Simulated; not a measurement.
Relax this structure to zero stress and force, keeping its symmetry:

```
Sr Ir
1.0
     0.00000    3.82163    3.82163
     3.82163    0.00000    3.82163
     3.82163    3.82163    0.00000
Sr Ir
2 4
Direct
  0.50000 0.50000 0.50000
  0.75000 0.75000 0.75000
  0.12500 0.12500 0.12500
  0.62500 0.12500 0.12500
  0.12500 0.12500 0.62500
  0.12500 0.62500 0.12500
```

Computed with DFT PBEsol, scalar-relativistic, plane waves, PAW.

Cutoff 420 eV; k points 8×8×8 on the computed 6-atom cell (Γ-centred); Gaussian smearing, width 0.10 eV; no spin polarisation.

Task: What does it relax to?

Result: The volume drops by 0.03 Å³/atom to 18.58 Å³/atom, and the energy changes by under 0.1 meV/atom. Final structure:
```xyz
6
Lattice="0.0000 3.8197 3.8197 3.8197 0.0000 3.8197 3.8197 3.8197 0.0000" Properties=species:S:1:pos:R:3 pbc="T T T"
Sr    3.8197    3.8197    3.8197
Sr    5.7296    5.7296    5.7296
Ir    0.9549    0.9549    0.9549
Ir    0.9549    2.8648    2.8648
Ir    2.8648    2.8648    0.9549
Ir    2.8648    0.9549    2.8648
```

Course of the relaxation (steps run on the plane waves of an earlier cell, and the basis is chosen afresh near the end, so energy and pressure can step there; trial steps that raised the energy were taken back; energies are free energies):

```
step P (GPa) V (Å³/atom)
   1    -0.25        18.60
   2     0.41        18.53
   3     0.00        18.58
   4     0.00        18.58
```

Spin–orbit coupling is left out, which can shift energies with elements as heavy as these.

Timing: a run of the PBEsol cell relaxation behind this (6 atoms in its input) took 38 s of wall time on one thread of Arm Neoverse V2, with a peak memory of 0.44 GiB. The command was `dft run input.yaml --threads 1 --pin off --max-ram 2560MiB --backend cpu --events-out ev --progress --plain --runs-dir out`. The host was shared with other jobs. The program was a development build.
